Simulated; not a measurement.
Density of states of InTe

```cif
data_structure
_symmetry_space_group_name_H-M 'P 1'
_symmetry_Int_Tables_number 1
_cell_length_a 4.4121
_cell_length_b 4.4121
_cell_length_c 4.4121
_cell_angle_alpha 60.000
_cell_angle_beta 60.000
_cell_angle_gamma 60.000
_cell_volume 60.73
loop_
_atom_site_label
_atom_site_type_symbol
_atom_site_fract_x
_atom_site_fract_y
_atom_site_fract_z
_atom_site_occupancy
In1 In 0.00000 0.00000 0.00000 1
Te1 Te 0.50000 0.50000 0.50000 1
```

The runs use the primitive cell with vectors (0.000, 3.120, 3.120), (3.120, 0.000, 3.120), (3.120, 3.120, 0.000) Å, to which the k mesh refers.

Structure from Materials Project entry mp-2597 (possibly hypothetical), not relaxed further.

No spin–orbit coupling, which matters for the heavy atoms here.

Method: DFT, r2SCAN, all-electron LAPW, scalar-relativistic.

Numerical set-up: a Γ-centred 9×9×9 k mesh, Fermi–Dirac smearing of 0.08 eV, basis error target 0.25 meV/atom, no spin polarisation.

States per eV and cell, averaged over 0.6 eV, from -12.4 to 1.2 eV, with energies (bin centres) from the Fermi level; empty bins are left out. 

```json
{"E (eV)": "-12.2", "total": "0.92"}
{"E (eV)": "-11.6", "total": "2.15"}
{"E (eV)": "-6.8", "total": "0.54"}
{"E (eV)": "-6.2", "total": "1.39"}
{"E (eV)": "-5.6", "total": "1.01"}
{"E (eV)": "-5.0", "total": "0.34"}
{"E (eV)": "-4.4", "total": "0.82"}
{"E (eV)": "-3.8", "total": "1.09"}
{"E (eV)": "-3.2", "total": "1.60"}
{"E (eV)": "-2.6", "total": "1.58"}
{"E (eV)": "-2.0", "total": "1.73"}
{"E (eV)": "-1.4", "total": "0.49"}
{"E (eV)": "-0.8", "total": "0.50"}
{"E (eV)": "-0.2", "total": "0.96"}
{"E (eV)": "0.4", "total": "0.93"}
{"E (eV)": "1.0", "total": "0.34"}
```

Run time: the run behind this (2 atoms in its input) took 33 s of wall time on one thread (processor not recorded). The program was a development build.
